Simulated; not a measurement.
# Collinear states of TlNiF3

Computed with an electronic-structure code, DFT PBE+U, scalar-relativistic, plane waves, PAW.

```
CELL_PARAMETERS angstrom
4.08736 0.00000 0.00000
0.00000 4.08736 0.00000
0.00000 0.00000 4.08736
ATOMIC_POSITIONS crystal
Tl 0.50000 0.50000 0.50000
Ni 0.00000 0.00000 0.00000
F 0.50000 0.00000 0.00000
F 0.00000 0.50000 0.00000
F 0.00000 0.00000 0.50000
```

| Quantity | Value |
| --- | --- |
| plane-wave cutoff | 420 eV |
| Γ-centred k-mesh | 8×8×8 |
| occupation rule | Gaussian smearing, 0.05 eV |
| U_eff on Löwdin-orthogonalised atomic d orbitals | Ni 4 eV |
| list of starting moments (μB, in atom order) | 0 2 0 0 0 |
| check for lower electronic states after the SCF | on |

All runs keep this geometry, which isn't relaxed for the lowest state (largest force there 0.000 eV/Å, pressure 4.6 GPa) and needn't be a stable compound; relaxing each order would shift the differences by some 6 meV/atom, going by the pressures and a bulk modulus of about 150 GPa. A propagation vector, in units of the reciprocal vectors, doubles the cell, which takes an equally dense mesh. Site moments are spin moments in atom-centred spheres that scale with the neighbour distance. The states are those that the runs reached from these starts; a lower one can exist.

Starts tried: no spin; ferromagnetic; antiferromagnetic, doubled cell, propagation vector (1/2, 1/2, 1/2). Which state comes out lowest, and what are the moments?

The lowest state is antiferromagnetic, reached from the start “antiferromagnetic, doubled cell, propagation vector (1/2, 1/2, 1/2)”, with site moments (μB) Ni +1.71, Ni -1.71.

```tsv
start	ends	energy above lowest (meV/atom)	site moments (μB)	gap on mesh (eV)	P (GPa)
no spin	non-magnetic	409	none over 0.05	metal	1.9
ferromagnetic	ferromagnetic	15.1	Ni +1.75, F +0.06 (×3)	2.48	5.1
antiferromagnetic, doubled cell, propagation vector (1/2, 1/2, 1/2)	antiferromagnetic	0.00	Ni +1.71, Ni -1.71	2.75	4.6
```

Symmetry holds off the tilts and polar distortions that many cubic perovskites undergo.

Cost: 3 runs of about 1.5 core-minutes in all, on Arm Neoverse V1 (shared hosts).